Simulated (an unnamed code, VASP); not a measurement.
## CuO (Tenorite): VASP beside the unnamed code

File INCAR:

```
SYSTEM = CuO
PREC = Accurate ; ENCUT = 520
EDIFF = 1E-7 ; ISMEAR = -1
SIGMA = 0.05 ; LREAL = .False.
LASPH = .True. ; NELM = 100
ALGO = Normal ; ISIF = 2
LWAVE = .False. ; LCHARG = .True.
GGA = PS ; LELF = .True.
LVHAR = .True. ; NBANDS = 25
```

File KPOINTS:

```
Automatic mesh
0
Gamma
  10 10 5
  0 0 0
```

File POSCAR:

```
CuO
1.0
    2.3906352041     -1.7470046099      0.0000000000
    2.3906352041      1.7470046099      0.0000000000
   -0.8774322550      0.0000000000      5.1586662202
Cu O
2 2
Direct
    0.4968000000      0.0032000000      0.5000000000
    0.0032000000      0.4968000000      0.0000000000
    0.4056000000      0.5714000000      0.7537000000
    0.5714000000      0.4056000000      0.2537000000
```

File input.yaml:

```yaml
crystal:
  lattice:
    - [2.3906352041, -1.7470046099, 0.0]
    - [2.3906352041, 1.7470046099, 0.0]
    - [-0.877432255, 0.0, 5.1586662202]
  atoms:
    - { symbol: Cu, position: [0.4968, 0.0032, 0.5] }
    - { symbol: Cu, position: [0.0032, 0.4968, 0.0] }
    - { symbol: O, position: [0.4056, 0.5714, 0.7537] }
    - { symbol: O, position: [0.5714, 0.4056, 0.2537] }
kpoints:
  mp_grid: { grid: [10, 10, 5] }
scf:
  occupations: { method: fermi_dirac, width: 0.05 }
hamiltonian:
  xc: pbesol
  pseudopotentials: { kind: all_electron, lapw: { basis_error: 0.002 } }
output:
  forces: true
  stress: true
  eigenvalues: true
```

Change from the starting cell: volume scaled by 1.06.

Alike in both runs: task single point; functional PBEsol; k mesh 10 × 10 × 5; occupations fermi-dirac, width 0.05 eV; no spin polarisation.

|  | VASP | unnamed code |
| --- | --- | --- |
| version | VASP 6.6.1 | unnamed code |
| potentials or method | VASP PAW PBE potentials, release 64 (Cu, O) | all-electron LAPW, scalar-relativistic |
| plane-wave cutoff (eV) | 520 | see its input |

The unnamed code gave:

```
gap on the k mesh at the Fermi level (eV)       : none
pressure (GPa)                                  : -11.5
largest component of the traceless stress (GPa) : 4.16
rms of the force components (eV/Å)              : 0.381
```

What did VASP give for the same quantities?

gap on the k mesh at the Fermi level (eV): none; pressure (GPa): -10.9; largest component of the traceless stress (GPa): 3.88; rms of the force components (eV/Å): 0.382.

Atom by atom the forces differ by 0.017 eV/Å (rms over components). A gap of «none» marks a metal or a gap that the smearing closes. The unnamed code ran all-electron here, so the differences hold the error of VASP's frozen core and of both bases.

Caveats: the run has no spin polarisation; semilocal functionals often make such compounds metallic where correlation or magnetic order opens a gap, which also shifts bond lengths; the PAW data sets were made with another functional, which shifts forces and pressure a little (VASP).

Time and hardware:

- unnamed code: 119 s of wall time on 2 threads of an AMD EPYC 7R43 (Zen 3), started by `dft run input.yaml --threads 2 --pin off --max-ram 6144MiB --backend cpu --events-out ev --progress --plain --runs-dir out`.

Each time is that of a single run on a shared host, so it is rough. A run may also have computed things that aren't shown. The unnamed code was a development build. These times show the scale of the cost.
